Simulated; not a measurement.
# TaInSe2: properties at the relaxed cell

This session takes TaInSe2 and sets out to relax it again with other functionals.

Program: an electronic-structure code. Level of theory: DFT PBE+D3(BJ), scalar-relativistic, plane waves, PAW. These are calculated values, not measurements.

### Step 1. Starting point

Symmetry: P-6m2, No. 187, hexagonal system. The conventional cell has a = 3.391 Å, b = 3.391 Å, c = 9.301 Å, α = 90.00°, β = 90.00°, γ = 120.00°. Around Ta (site symmetry -6m2) lie 6 Se at 2.58 Å. In (site symmetry -6m2) has 2 Se at 2.97 Å and 6 In at 3.39 Å as nearest neighbours. Se (site symmetry 3m) has 3 Ta at 2.58 Å and 1 In at 2.97 Å as nearest neighbours.

As a file:

```
Ta In Se
1.0
     3.39098    0.00000    0.00000
    -1.69549    2.93667    0.00000
     0.00000    0.00000    9.30084
Ta In Se
1 1 2
Direct
  0.66667 0.33333 0.50000
  0.33333 0.66667 0.00000
  0.33333 0.66667 0.68100
  0.33333 0.66667 0.31900
```

It goes back to an entry of the Materials Project, which need not be the stable form.

This cell was relaxed beforehand with the same method: volume 23.15 Å³/atom, gap on the mesh none (metal).

### Step 2. The cell under PBEsol

The input, input.yaml:

```yaml
crystal:
  lattice:
    - [3.3909761307, 0.0, 0.0]
    - [-1.6954880653, 2.9366714728, 0.0]
    - [0.0, 0.0, 9.3008384952]
  atoms:
    - { symbol: Ta, position: [0.6666666667, 0.3333333333, 0.5] }
    - { symbol: In, position: [0.3333333333, 0.6666666667, 0.0] }
    - { symbol: Se, position: [0.3333333333, 0.6666666667, 0.6810010434] }
    - { symbol: Se, position: [0.3333333333, 0.6666666667, 0.3189989566] }
basis:
  ecutwfc: 420
kpoints:
  mp_grid: { grid: [15, 15, 6] }
hamiltonian:
  xc: pbesol
scf:
  occupations: { method: gaussian, width: 0.1 }
output:
  forces: true
  stress: true
  eigenvalues: true
relax:
  adjacent_minimum: "off"
  f_tol: 0.005
  max_steps: 50
  cell: { stress_tol: 0.05 }
```

Run with:

```bash
dft run input.yaml --threads 1 --pin off --max-ram 2560MiB --backend cpu --events-out ev --progress --plain --runs-dir out
```

What it wrote:

```text
Warning: RAYON_NUM_THREADS=1 ignored (pool sized by the plan → 1); use --threads N
Engine: dft, aarch64-unknown-linux-gnu
Pseudopotentials: kind: paw
Pseudopotential: Ta, paw, valence charge 13, recommended cutoff 420 eV (normal), Ta.paw
Pseudopotential: In, paw, valence charge 13, recommended cutoff 420 eV (normal), In.paw
Pseudopotential: Se, paw, valence charge 16, recommended cutoff 420 eV (normal), Se.paw
Functional definition: PBEsol
  exchange = pbesol_x
  correlation = pbesol_c
Crystal: 4 atoms, lattice volume = 92.619 Å³
Basis set: ecut = 420 eV, 1855 PW (Γ), exchange–correlation on 48×48×128 points (8 copies of the dense FFT grid, shifted against one another)
Bands: 35, of which v1, the nominal top of the filled ones, is band 29 counted from 1 (28 counted from 0)
Symmetry: 12 space group operations
Space group: P-6m2 (ITA 187), of the structure as read, at distance tolerance 4.5e-5 Å
k-points: 108 of 1350 (time reversal used)
Non-local potential: Ta, projectors of the file, l = 0: 3, l = 1: 2, l = 2: 2, l = 3: 1
Non-local potential: In, projectors of the file, l = 0: 2, l = 1: 2, l = 2: 2, l = 3: 2
Non-local potential: Se, projectors of the file, l = 0: 2, l = 1: 2, l = 2: 3, l = 3: 1
PAW form: soft (Blöchl's): semilocal exchange-correlation on the pseudo side does not see the compensation charge
PAW frozen core: Ta, regenerated for the run's functional, and the local potential with it (the file was generated under x = pbe(κ = 0.804, μ = 0.2195149727645171), c = pbe(β = 0.06672455060314922))
PAW frozen core: In, regenerated for the run's functional, and the local potential with it (the file was generated under x = pbe(κ = 0.804, μ = 0.2195149727645171), c = pbe(β = 0.06672455060314922))
PAW frozen core: Se, regenerated for the run's functional, and the local potential with it (the file was generated under x = pbe(κ = 0.804, μ = 0.2195149727645171), c = pbe(β = 0.06672455060314922))
PAW one-centre angular grid: Ta, 590 points (default); XC on 64 Gauss nodes
PAW one-centre angular grid: In, 590 points (default); XC on 64 Gauss nodes
PAW one-centre angular grid: Se, 590 points (default); XC on 64 Gauss nodes
Initial density: superposition of atomic densities (neutral atoms: chi_scale 0, normalization atom), corrected by the library's trained network
Initial wavefunctions: pseudopotential atomic-orbital guess
Functional: x = pbesol(κ = 0.804, μ = 0.12345679012345678), c = pbesol(β = 0.046)
SCF iter   1: F=—  HF=-26183.005558 eV  |F-HF|=—  |Δ(HF+E_count)|=         —  Δρ=4.28e-3  dr2=8.19e-2  ethr=1.77e-3  ⟨swp⟩=5.8  Hψ=14578  notcnv=0  defer=2
preconditioner: auto → LDOS  [metal: Δε(μ)=0.018 eV  Ē_g=11.371 eV  σ=0.100 eV  W_gap=0.10  n_scr=24 (ndim 8)  ℏωp=21.1 eV  f_vac=0.020  D(μ)=1.62/eV (n_scr^D=4)  β→1.0]
SCF iter   2: F=—  HF=-26183.004014 eV  |F-HF|=—  |Δ(HF+E_count)|=   1.54e-3  Δρ=2.54e-3  dr2=1.65e-2  ethr=1.41e-4  ⟨swp⟩=2.0  Hψ=6465  notcnv=0  defer=91
SCF iter   3: F=—  HF=-26183.000007 eV  |F-HF|=—  |Δ(HF+E_count)|=   4.01e-3  Δρ=6.73e-4  dr2=1.13e-3  ethr=2.84e-5  ⟨swp⟩=2.1  Hψ=6290  notcnv=0  defer=91
SCF iter   4: F=—  HF=-26182.999801 eV  |F-HF|=—  |Δ(HF+E_count)|=   2.06e-4  Δρ=1.39e-4  dr2=3.84e-5  ethr=1.95e-6  ⟨swp⟩=2.0  Hψ=5171  notcnv=0  defer=91
SCF iter   5: F=—  HF=-26182.999819 eV  |F-HF|=—  |Δ(HF+E_count)|=   1.78e-5  Δρ=2.85e-5  dr2=8.24e-7  ethr=6.61e-8  ⟨swp⟩=2.5  Hψ=5219  notcnv=0  defer=87
SCF iter   6: F=—  HF=-26182.999819 eV  |F-HF|=—  |Δ(HF+E_count)|=   2.82e-8  Δρ=8.26e-6  dr2=1.28e-7  ethr=1.72e-10  ⟨swp⟩=9.1  Hψ=17035  notcnv=0
SCF iter   7: F=-26182.999819 eV  HF=-26182.999819 eV  |F-HF|=1.44e-9  |Δ(HF+E_count)|=   1.52e-8  Δρ=1.39e-6  dr2=2.22e-9  ethr=1.72e-10  ⟨swp⟩=4.0  Hψ=12119  notcnv=0
SCF 1 converged in 7 iterations: F = -26182.999819 eV  dr2 = 2.22e-9
relax step   1: F+E_penalty+E_count = -26182.99981908 eV  Δ(F+E_penalty+E_count) = +0.000e0 eV  max|allowed force component| = 2.037e-1 eV/Å  Δτ_max = 0.0000 Å  P = -0.969 GPa  Ω = 92.619 Å³  (7 SCF iters, dr2 threshold 1.00e-7 eV, accepted)
Crystal: 4 atoms, lattice volume = 91.631 Å³
Basis set: ecut = 420 eV, 1807 PW (Γ), exchange–correlation on 48×48×128 points (8 copies of the dense FFT grid, shifted against one another)
Initial density: handed on by an earlier stage of this run
Initial wavefunctions: those handed on with the density
iter 1 solved again at ethr=8.60e-6 eV; its pass at ethr=3.10e-3 eV (dr2=4.99e-3 eV) is discarded
SCF iter   1: F=—  HF=-26183.000085 eV  |F-HF|=—  |Δ(HF+E_count)|=         —  Δρ=1.93e-3  dr2=5.00e-3  ethr=8.60e-6  ⟨swp⟩=2.0  Hψ=16255  notcnv=0
preconditioner: auto → LDOS  [metal: Δε(μ)=0.023 eV  Ē_g=11.466 eV  σ=0.100 eV  W_gap=0.13  n_scr=24 (ndim 8)  ℏωp=21.2 eV  f_vac=0.015  D(μ)=1.83/eV (n_scr^D=4)  β→1.0]
SCF iter   2: F=—  HF=-26182.999106 eV  |F-HF|=—  |Δ(HF+E_count)|=   9.79e-4  Δρ=1.24e-3  dr2=1.59e-3  ethr=8.60e-6  ⟨swp⟩=2.0  Hψ=7053  notcnv=0
SCF iter   3: F=—  HF=-26182.998576 eV  |F-HF|=—  |Δ(HF+E_count)|=   5.30e-4  Δρ=1.22e-4  dr2=4.97e-5  ethr=2.75e-6  ⟨swp⟩=2.0  Hψ=5474  notcnv=0
SCF iter   4: F=—  HF=-26182.998591 eV  |F-HF|=—  |Δ(HF+E_count)|=   1.48e-5  Δρ=3.91e-5  dr2=3.62e-6  ethr=8.57e-8  ⟨swp⟩=2.1  Hψ=6523  notcnv=0
SCF iter   5: F=-26182.998590 eV  HF=-26182.998590 eV  |F-HF|=5.82e-11  |Δ(HF+E_count)|=   1.09e-6  Δρ=1.21e-5  dr2=8.73e-8  ethr=6.90e-10  ⟨swp⟩=6.2  Hψ=16471  notcnv=0
SCF 2 converged in 5 iterations: F = -26182.998590 eV  dr2 = 8.73e-8
relax step   2: F+E_penalty+E_count = -26182.99858984 eV  Δ(F+E_penalty+E_count) = +1.229e-3 eV  max|allowed force component| = 2.830e-1 eV/Å  Δτ_max = 0.0198 Å  P = +0.942 GPa  Ω = 91.631 Å³  energy of the carried Pulay correction = +1.899e-4 eV  (5 SCF iters, dr2 threshold 4.00e-7 eV, rejected (line search))
Crystal: 4 atoms, lattice volume = 91.907 Å³
Basis set: ecut = 420 eV, 1831 PW (Γ), exchange–correlation on 48×48×128 points (8 copies of the dense FFT grid, shifted against one another)
iter 1 solved again at ethr=5.84e-6 eV; its pass at ethr=3.10e-3 eV (dr2=3.39e-3 eV) is discarded
SCF iter   1: F=—  HF=-26183.004128 eV  |F-HF|=—  |Δ(HF+E_count)|=         —  Δρ=1.22e-3  dr2=3.43e-3  ethr=5.84e-6  ⟨swp⟩=2.0  Hψ=15980  notcnv=0
preconditioner: auto → LDOS  [metal: Δε(μ)=0.031 eV  Ē_g=11.430 eV  σ=0.100 eV  W_gap=0.17  n_scr=24 (ndim 8)  ℏωp=21.2 eV  f_vac=0.014  D(μ)=1.78/eV (n_scr^D=4)  β→1.0]
SCF iter   2: F=—  HF=-26183.003793 eV  |F-HF|=—  |Δ(HF+E_count)|=   3.35e-4  Δρ=8.09e-4  dr2=1.17e-3  ethr=5.84e-6  ⟨swp⟩=2.0  Hψ=6907  notcnv=0
SCF iter   3: F=—  HF=-26183.003470 eV  |F-HF|=—  |Δ(HF+E_count)|=   3.23e-4  Δρ=9.49e-5  dr2=5.16e-5  ethr=2.02e-6  ⟨swp⟩=2.0  Hψ=4916  notcnv=0
SCF iter   4: F=—  HF=-26183.003480 eV  |F-HF|=—  |Δ(HF+E_count)|=   1.05e-5  Δρ=2.70e-5  dr2=9.99e-7  ethr=8.90e-8  ⟨swp⟩=2.2  Hψ=4396  notcnv=0
SCF iter   5: F=—  HF=-26183.003484 eV  |F-HF|=—  |Δ(HF+E_count)|=   3.80e-6  Δρ=9.05e-6  dr2=4.82e-8  ethr=1.72e-9  ⟨swp⟩=2.0  Hψ=6526  notcnv=0
SCF iter   6: F=—  HF=-26183.003484 eV  |F-HF|=—  |Δ(HF+E_count)|=   5.56e-9  Δρ=3.15e-6  dr2=1.18e-8  ethr=8.32e-11  ⟨swp⟩=2.0  Hψ=5393  notcnv=0
SCF iter   7: F=—  HF=-26183.003484 eV  |F-HF|=—  |Δ(HF+E_count)|=   2.06e-9  Δρ=7.90e-7  dr2=4.32e-10  ethr=2.04e-11  ⟨swp⟩=2.1  Hψ=5283  notcnv=0
SCF iter   8: F=-26183.003484 eV  HF=-26183.003484 eV  |F-HF|=7.28e-12  |Δ(HF+E_count)|=  8.37e-11  Δρ=1.37e-7  dr2=2.34e-11  ethr=1.00e-12  ⟨swp⟩=4.8  Hψ=13713  notcnv=0
SCF 3 converged in 8 iterations: F = -26183.003484 eV  dr2 = 2.34e-11
relax step   3: F+E_penalty+E_count = -26183.00348416 eV  Δ(F+E_penalty+E_count) = -3.665e-3 eV  max|allowed force component| = 7.549e-3 eV/Å  Δτ_max = 0.0058 Å  P = -0.020 GPa  Ω = 91.907 Å³  energy of the carried Pulay correction = +1.366e-4 eV  (8 SCF iters, accepted)
Crystal: 4 atoms, lattice volume = 91.959 Å³
iter 1 solved again at ethr=1.30e-7 eV; its pass at ethr=3.10e-3 eV (dr2=7.52e-5 eV) is discarded
SCF iter   1: F=—  HF=-26183.003488 eV  |F-HF|=—  |Δ(HF+E_count)|=         —  Δρ=1.27e-4  dr2=7.93e-5  ethr=1.30e-7  ⟨swp⟩=2.0  Hψ=16802  notcnv=0
preconditioner: auto → LDOS  [metal: Δε(μ)=0.033 eV  Ē_g=11.431 eV  σ=0.100 eV  W_gap=0.18  n_scr=24 (ndim 8)  ℏωp=21.2 eV  f_vac=0.014  D(μ)=1.78/eV (n_scr^D=4)  β→1.0]
SCF iter   2: F=—  HF=-26183.003500 eV  |F-HF|=—  |Δ(HF+E_count)|=   1.20e-5  Δρ=1.04e-4  dr2=5.37e-5  ethr=1.30e-7  ⟨swp⟩=2.0  Hψ=4749  notcnv=0
SCF iter   3: F=—  HF=-26183.003494 eV  |F-HF|=—  |Δ(HF+E_count)|=   6.30e-6  Δρ=1.36e-5  dr2=2.92e-7  ethr=9.26e-8  ⟨swp⟩=2.0  Hψ=4568  notcnv=0
SCF iter   4: F=—  HF=-26183.003496 eV  |F-HF|=—  |Δ(HF+E_count)|=   1.93e-6  Δρ=5.88e-6  dr2=2.94e-8  ethr=6.98e-11  ⟨swp⟩=5.9  Hψ=16380  notcnv=0
SCF iter   5: F=-26183.003496 eV  HF=-26183.003496 eV  |F-HF|=2.47e-10  |Δ(HF+E_count)|=   9.83e-9  Δρ=1.58e-6  dr2=1.60e-9  ethr=5.08e-11  ⟨swp⟩=2.7  Hψ=13154  notcnv=0
SCF 4 converged in 5 iterations: F = -26183.003496 eV  dr2 = 1.60e-9
relax step   4: F+E_penalty+E_count = -26183.00349579 eV  Δ(F+E_penalty+E_count) = -1.163e-5 eV  max|allowed force component| = 7.711e-3 eV/Å  Δτ_max = 0.0007 Å  P = -0.024 GPa  Ω = 91.959 Å³  energy of the carried Pulay correction = +1.267e-4 eV  (5 SCF iters, dr2 threshold 4.05e-8 eV, accepted)
Crystal: 4 atoms, lattice volume = 91.884 Å³
iter 1 solved again at ethr=2.33e-7 eV; its pass at ethr=3.10e-3 eV (dr2=1.35e-4 eV) is discarded
SCF iter   1: F=—  HF=-26183.003524 eV  |F-HF|=—  |Δ(HF+E_count)|=         —  Δρ=1.46e-4  dr2=1.39e-4  ethr=2.33e-7  ⟨swp⟩=1.4  Hψ=14234  notcnv=0
preconditioner: auto → LDOS  [metal: Δε(μ)=0.032 eV  Ē_g=11.431 eV  σ=0.100 eV  W_gap=0.18  n_scr=24 (ndim 8)  ℏωp=21.2 eV  f_vac=0.014  D(μ)=1.78/eV (n_scr^D=4)  β→1.0]
SCF iter   2: F=—  HF=-26183.003522 eV  |F-HF|=—  |Δ(HF+E_count)|=   2.34e-6  Δρ=1.14e-4  dr2=6.12e-5  ethr=2.33e-7  ⟨swp⟩=2.0  Hψ=4631  notcnv=0
SCF iter   3: F=—  HF=-26183.003528 eV  |F-HF|=—  |Δ(HF+E_count)|=   5.92e-6  Δρ=1.46e-5  dr2=8.63e-7  ethr=1.06e-7  ⟨swp⟩=2.0  Hψ=4549  notcnv=0
SCF iter   4: F=—  HF=-26183.003529 eV  |F-HF|=—  |Δ(HF+E_count)|=   1.47e-6  Δρ=4.00e-6  dr2=2.95e-8  ethr=1.49e-9  ⟨swp⟩=2.1  Hψ=5220  notcnv=0
SCF iter   5: F=-26183.003529 eV  HF=-26183.003529 eV  |F-HF|=3.64e-12  |Δ(HF+E_count)|=   5.38e-9  Δρ=1.21e-6  dr2=7.91e-10  ethr=6.41e-12  ⟨swp⟩=4.6  Hψ=13101  notcnv=0
SCF 5 converged in 5 iterations: F = -26183.003529 eV  dr2 = 7.91e-10
relax step   5: F+E_penalty+E_count = -26183.00352903 eV  Δ(F+E_penalty+E_count) = -3.324e-5 eV  max|allowed force component| = 1.090e-5 eV/Å  Δτ_max = 0.0010 Å  P = +0.000 GPa  Ω = 91.884 Å³  energy of the carried Pulay correction = +1.410e-4 eV  (5 SCF iters, dr2 threshold 3.72e-9 eV, accepted)
Initial wavefunctions: pseudopotential atomic-orbital guess (no wavefunctions were taken with the density)
iter 1 solved again at ethr=1.12e-7 eV; its pass at ethr=3.10e-3 eV (dr2=6.52e-5 eV) is discarded
SCF iter   1: F=—  HF=-26183.003369 eV  |F-HF|=—  |Δ(HF+E_count)|=         —  Δρ=1.11e-5  dr2=1.98e-8  ethr=1.12e-7  ⟨swp⟩=3.2  Hψ=23639  notcnv=0
eigensolver tolerance schedule: the retry pair's looser diagonalisation over-reported the residual by 3296.61 of it (diagonalisation noise at 0.14 of the residual, at the tolerance the schedule requests for it); recorded, not acted on — ethr = c·dr2/N_el stays at c = 1.0e-1
preconditioner: auto → LDOS  [metal: Δε(μ)=0.033 eV  Ē_g=11.433 eV  σ=0.100 eV  W_gap=0.18  n_scr=24 (ndim 8)  ℏωp=21.2 eV  f_vac=0.014  D(μ)=1.78/eV (n_scr^D=4)  β→1.0]
SCF iter   2: F=—  HF=-26183.003388 eV  |F-HF|=—  |Δ(HF+E_count)|=   1.85e-5  Δρ=3.85e-6  dr2=1.65e-8  ethr=3.41e-11  ⟨swp⟩=2.9  Hψ=7492  notcnv=0
SCF iter   3: F=—  HF=-26183.003388 eV  |F-HF|=—  |Δ(HF+E_count)|=   8.24e-9  Δρ=9.26e-7  dr2=6.03e-10  ethr=2.84e-11  ⟨swp⟩=2.0  Hψ=6745  notcnv=0
SCF iter   4: F=—  HF=-26183.003388 eV  |F-HF|=—  |Δ(HF+E_count)|=  1.53e-10  Δρ=1.89e-7  dr2=4.52e-11  ethr=1.04e-12  ⟨swp⟩=2.0  Hψ=6805  notcnv=0
SCF iter   5: F=-26183.003388 eV  HF=-26183.003388 eV  |F-HF|=0.00e0  |Δ(HF+E_count)|=  3.64e-12  Δρ=4.43e-8  dr2=3.04e-12  ethr=1.00e-12  ⟨swp⟩=4.2  Hψ=12355  notcnv=0
SCF 6 converged in 5 iterations: F = -26183.003388 eV  dr2 = 3.04e-12
relax step   6: F+E_penalty+E_count = -26183.00338752 eV  Δ(F+E_penalty+E_count) = +1.415e-4 eV  max|allowed force component| = 3.636e-5 eV/Å  Δτ_max = 0.0000 Å  P = -0.000 GPa  Ω = 91.884 Å³  stress off target by 2.05e-3 GPa  SCF on the basis re-selected at this cell (its energy is not comparable with the rows above)  (5 SCF iters)
basis re-selected at this cell: Δ(F+E_penalty+E_count) = +1.415e-4 eV, ΔP = -0.000 GPa vs the last step (what re-selecting the basis moved, of the pressure what is left beyond the Pulay correction that the steps carried, after the strain that the cell walked since its last selection, with what the two solves' SCF thresholds leave and, on support functions, any second-order correction that the steps lacked; it is no measure of the basis error at this ecutwfc). This SCF's stress stands 2.05e-3 GPa from its target on what of the cell is left free (relax.cell.stress_tol is 5.00e-2 GPa) and its largest allowed force component is 3.64e-5 eV/Å (relax.f_tol is 5.00e-3 eV/Å): within both
SCF converged after 5 iterations
Free energy (F): -26183.003388 eV
Harris-Foulkes:  -26183.003388 eV  (|F-HF|=0.00e0)
Internal energy: -26182.994499 eV  (E = F + TS)
E sigma→0 (E₀):  -26182.998943 eV
Entropy (-TS):   -0.008888 eV (-2.222 meV/atom)
Fermi energy:    10.994262 eV
--- Per-component energies (eV) ---
  E_band       = -903.583500
  E_kinetic    = 847.829192
  E_local      = -7646.293644  (includes V_loc(G=0)·N_el)
  E_nonlocal   = -800.537386
  E_hartree    = 3588.014347
  E_xc         = -639.214371
  E_vxc        = -502.419407  (∫ρ·V_xc dr)
  E_paw        = -16089.696118  (= ΣΔE_a)
  E_vpaw       = 21.810104  (= ΣTr[D̂ρ^β])
  E_aug_tail   = -0.001022  (compensation charges beyond the density's cutoff)
  E_ewald      = -5445.561947
  E_core_change = 2.466450  (= ΣΔE_core)
  E_smearing   = -0.008888  (= −TS)
  E_closure    = 0.000000  (closes the sum)
  Σ components = -26183.003388   (vs F -26183.003388, Δ=0.00e0)
--- Forces (eV/Å), atoms counted from 1 ---
  atom   1  Ta    -0.00000000    -0.00000000     0.00000000
  atom   2  In    -0.00000000    -0.00000000     0.00000000
  atom   3  Se    -0.00000000    -0.00000000     0.00003636
  atom   4  Se    -0.00000000    -0.00000000    -0.00003636
  max |Σ_I F_I| component: 8.33e-17 eV/Å
--- Stress (GPa, compression-positive) ---
       -0.001462      -0.000000       0.000000
       -0.000000      -0.001462       0.000000
        0.000000       0.000000       0.002051
  P = ⅓ Tr σ = -0.0003 GPa (-0.003 kbar)
--- Band table (eV; the first three rows and the last of 108) ---
  k-point 0: bands = ["-56.8564", "-36.6090", "-36.6086", "-36.6086", "-36.6075", "-36.6075", "-36.6069", "-36.5897", "-36.5897", "-36.5896", "-36.5896", "-23.4296", "-23.2927", "-23.2927", "-3.8388", "-3.3465", "-3.3465", "-3.3019", "-3.2037", "-3.2037", "-2.5370", "3.1712", "5.9652", "7.4256", "8.9177", "8.9177", "9.9788", "9.9788", "11.6693", "14.1271", "14.1271", "14.1334", "14.1334", "14.1688", "15.5889"]
  k-point 1: bands = ["-56.8564", "-36.6090", "-36.6086", "-36.6086", "-36.6075", "-36.6075", "-36.6069", "-36.5897", "-36.5897", "-36.5896", "-36.5896", "-23.4296", "-23.2927", "-23.2927", "-3.8142", "-3.3465", "-3.3465", "-3.3458", "-3.2037", "-3.2037", "-2.5199", "3.2703", "5.5368", "7.9378", "8.9186", "8.9186", "9.9770", "9.9770", "11.4501", "13.9872", "14.1150", "14.1150", "14.1491", "14.1491", "15.7883"]
  k-point 2: bands = ["-56.8564", "-36.6090", "-36.6086", "-36.6086", "-36.6075", "-36.6075", "-36.6069", "-36.5897", "-36.5897", "-36.5896", "-36.5896", "-23.4296", "-23.2927", "-23.2927", "-3.7481", "-3.4472", "-3.3465", "-3.3465", "-3.2037", "-3.2037", "-2.4890", "3.5441", "4.8711", "8.8549", "8.9203", "8.9203", "9.9734", "9.9734", "10.8350", "13.7544", "14.1060", "14.1060", "14.1651", "14.1651", "16.0699"]
  k-point 107: bands = ["-56.8439", "-36.6095", "-36.6092", "-36.6082", "-36.6080", "-36.6074", "-36.6051", "-36.5881", "-36.5879", "-36.5879", "-36.5878", "-23.4917", "-23.4567", "-23.3651", "-3.3110", "-3.3054", "-3.3054", "-3.2427", "-3.2426", "-1.7074", "-1.5373", "5.8318", "5.9152", "6.7199", "6.7507", "7.2542", "7.5814", "10.7155", "11.0242", "11.3876", "11.5038", "13.2818", "14.1117", "14.8230", "15.8954"]
--- Relaxed structure (5 steps of the walk, 4 accepted, 1 SCFs on fresh bases) ---
  F+E_penalty+E_count = -26183.00338752 eV   max|allowed force component| = 3.636e-5 eV/Å   (the final SCF, on the basis selected at the relaxed cell)
  cell:  # Å, volume = 91.8845 Å³
    - [3.3842188426612556, -2.8809991037954895e-11, 0.0]
    - [-1.6921094213056775, 2.9308194897250246, 0.0]
    - [0.0, 0.0, 9.263917537988911]
  atoms:
    - { symbol: Ta, position: [0.6666666666666665, 0.33333333333333326, 0.4999999999999999] }
    - { symbol: In, position: [0.3333333333333333, 0.6666666666666666, -2.3314073737438662e-20] }
    - { symbol: Se, position: [0.3333333333333333, 0.6666666666666666, 0.6804103393980915] }
    - { symbol: Se, position: [0.3333333333333333, 0.6666666666666666, 0.31958966060190847] }
```

It took 2.6 min on 1 thread of Arm Neoverse V2, shared host; peak memory 0.55 GiB.

Relaxation path:

```csv
step,energy from step 1 (eV/cell),largest force component (eV/Å),pressure (GPa),volume (Å³)
1,0.0000,0.2037,-0.97,92.62
2,0.0012,0.2830,0.94,91.63
3,-0.0037,0.0075,-0.02,91.91
4,-0.0037,0.0077,-0.02,91.96
5,-0.0037,0.0000,0.00,91.88
6,-0.0036,0.0000,0.00,91.88
```

Step 1 is the start. Step 6 repeats the geometry before it on a plane-wave basis chosen anew for that cell, so its energy need not be comparable with the rows above. Step 2 was tried and not accepted.

|  | before | after | change |
| --- | --- | --- | --- |
| a (Å) | 3.391 | 3.384 | -0.2 % |
| b (Å) | 3.391 | 3.384 | -0.2 % |
| c (Å) | 9.301 | 9.264 | -0.4 % |
| volume (Å³/atom) | 23.15 | 22.97 | -0.8 % |
| shortest distance (Å) | 2.582 | 2.571 | -0.4 % |
| space group (0.01 Å) | P-6m2 | P-6m2 | same |

The run keeps the 12 symmetry operations of the start, so it could not have lowered the symmetry.

(Part 1 of 2 ends here.)
